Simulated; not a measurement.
# What ScRu2 must beat in the Sc–Ru system

Computed with an electronic-structure code, DFT PBE, scalar-relativistic, plane waves, PAW. Settings: cutoff 420 eV, Γ-centred meshes spaced at most about 0.3 Å⁻¹, and about 0.25 Å⁻¹ or finer for metals (2π included), Gaussian smearing. No spin polarisation.

Energies over the elements count from the elements' standard structures at the same level, with no fitted energy shifts.

Temperature and zero-point effects are left out.

The table holds the lowest structure computed at each composition within 0.1 eV/atom of the hull, and the phase in question; other known phases may be missing.

```tsv
phase	form	source	x(Ru)	ΔE_f (eV/atom)
Sc	element	-	0.0000	0.000
Sc11Ru4	Fm-3m	Materials Project	0.2667	-0.387
ScRu	caesium chloride type, Pm-3m	COD	0.5000	-0.509
ScRu2	hexagonal Laves (C14) type, P6_3/mmc	Materials Project	0.6667	?
Ru	element	-	1.0000	0.000
```

Problem. Below what formation energy would ScRu2 be stable against the other rows?

Solution. The lowest mixture at x = 0.6667 joins ScRu (x = 0.5000) and Ru (x = 1.0000). The lever rule gives a share t = (0.6667 − 0.5000)/(1.0000 − 0.5000) = 0.333 of the atoms in Ru, so the tie line stands at -0.509 + 0.333 × (0.000 − (-0.509)) = -0.340 eV/atom.

Problem. Does it get there?

Solution. The cell (hexagonal Laves (C14) type, P6_3/mmc; a = 5.131 Å, c = 8.628 Å) has -0.374 eV/atom, 34 meV/atom below the line. So it is stable against the phases computed.
